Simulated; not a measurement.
**Sensitivity of the gradients in Si3N4 with vanadium replacing Si to the input**

Cell: a supercell of Si3N4 (space group P6_3/m) built from a COD entry (perhaps calculated rather than measured), with all atoms left at the host's positions.

Space group Pm (No. 6); a = 7.6044, b = 8.7189, c = 7.6044 Å, β = 120.00°.

| site | Wyckoff | site symmetry | x | y | z |
| --- | --- | --- | --- | --- | --- |
| V | 1b | m | 0.4061 | 0.5000 | 0.2315 |
| Si2 | 2c | 1 | 0.4061 | 0.1667 | 0.2315 |
| Si4 | 2c | 1 | 0.1746 | 0.3333 | 0.4061 |
| Si5 | 1a | m | 0.1746 | 0.0000 | 0.4061 |
| Si7 | 1b | m | 0.7685 | 0.5000 | 0.1746 |
| Si8 | 2c | 1 | 0.7685 | 0.1667 | 0.1746 |
| Si10 | 2c | 1 | 0.5939 | 0.3333 | 0.7685 |
| Si11 | 1a | m | 0.5939 | 0.0000 | 0.7685 |
| Si13 | 1b | m | 0.8254 | 0.5000 | 0.5939 |
| Si14 | 2c | 1 | 0.8254 | 0.1667 | 0.5939 |
| Si16 | 2c | 1 | 0.2315 | 0.3333 | 0.8254 |
| Si17 | 1a | m | 0.2315 | 0.0000 | 0.8254 |
| N19 | 1b | m | 0.2997 | 0.5000 | 0.9695 |
| N20 | 2c | 1 | 0.2997 | 0.1667 | 0.9695 |
| N22 | 2c | 1 | 0.3302 | 0.3333 | 0.2997 |
| N23 | 1a | m | 0.3302 | 0.0000 | 0.2997 |
| N25 | 1b | m | 0.0305 | 0.5000 | 0.3302 |
| N26 | 2c | 1 | 0.0305 | 0.1667 | 0.3302 |
| N28 | 2c | 1 | 0.7003 | 0.3333 | 0.0305 |
| N29 | 1a | m | 0.7003 | 0.0000 | 0.0305 |
| N31 | 1b | m | 0.6698 | 0.5000 | 0.7003 |
| N32 | 2c | 1 | 0.6698 | 0.1667 | 0.7003 |
| N34 | 2c | 1 | 0.9695 | 0.3333 | 0.6698 |
| N35 | 1a | m | 0.9695 | 0.0000 | 0.6698 |
| N37 | 1b | m | 0.6667 | 0.5000 | 0.3333 |
| N38 | 2c | 1 | 0.6667 | 0.1667 | 0.3333 |
| N40 | 2c | 1 | 0.3333 | 0.3333 | 0.6667 |
| N41 | 1a | m | 0.3333 | 0.0000 | 0.6667 |

One atom of each set is listed; the run and its k-mesh use a cell of 42 atoms with edges of 7.60, 7.60, 8.72 Å.

Reference run. All values are calculated (DFT, PBE, plane waves and PAW, scalar-relativistic, 420 eV cutoff, Γ-centred 3×3×2 k-points, Fermi–Dirac smearing 0.01 eV, cell charge +1), not measured.

Problem. The input is changed as follows: `hamiltonian.hubbard`: not typed → {sites: [{species: V, l: d, u_eff: 6.0}], double_counting: fll}; `scf.initial_density.chi_scale`: not typed → 0.0. What happens to V_zz (10²¹ V/m²) and η?

Solution. 

```
site  V_zz reference  η reference  V_zz changed  η changed
   V            4.31         0.49          4.76       0.57
 Si4            1.79         0.16          1.76       0.18
 Si7           -0.68         0.54         -0.72       0.39
Si13           -0.66         0.79         -0.68       0.67
 N19            1.54         0.56         -2.31       0.62
 N22           -2.19         0.89         -2.43       0.57
 N25           -4.91         0.04         -4.90       0.03
 N26           -4.82         0.12         -4.86       0.11
 N28           -4.83         0.08         -4.87       0.08
 N34           -4.94         0.02         -4.95       0.03
 N37           -1.96         0.81         -2.05       0.42
 N40           -5.03         0.16         -5.03       0.15
```

The largest change of V_zz along a kept axis is on V, from 4.31 to 4.76. The whole tensor moves most on N19, by 1.11 along its most changed direction. In per cent, |V_zz| changes by +10 on V, -2 to +5 on Si, 0 to +11 on N (all sites that start above 0.5, bar those whose gradient vanishes or changes sign or whose main axis turns by over 40°). Where |V_zz| stays above 0.1 and the axes keep their order, η moves most on N37, from 0.81 to 0.42. On N19 the largest principal value lies along another axis in the second run, so the two V_zz can't be compared directly. The table leaves out 16 of the 28 sites, with |V_zz| up to 5.13; their tensors move by 0.05 at most along any direction. The statements above cover all sites. SCF iterations: 10 and 13.

On the reference run: The defect repeats with the cell of 42 atoms, so it feels its images: sites between two images don't show the values beside a lone defect, and zeros or small values of η there can come from the images' arrangement. N and Si carry a gradient in the pure host already, so the values there aren't the defect's effect alone. A uniform background compensates the cell's charge. The cell keeps the host's lattice, where the PBE pressure is 10 GPa (in a charged cell this depends on the convention for the mean potential). The neighbours have not yet relaxed around the defect (largest force 1.9 eV/Å), so a real crystal will differ.

Run times: of two timed runs behind this (inputs of 42 atoms), the shorter took 2.1 min of wall time and the longer 2.7 min, on one thread of Arm Neoverse V2. Launch command: `dft run input.yaml --threads 1 --pin off --max-ram 3072MiB --backend cpu --events-out ev --progress --plain --runs-dir out`. The machines were shared with other jobs. The program was a development build.
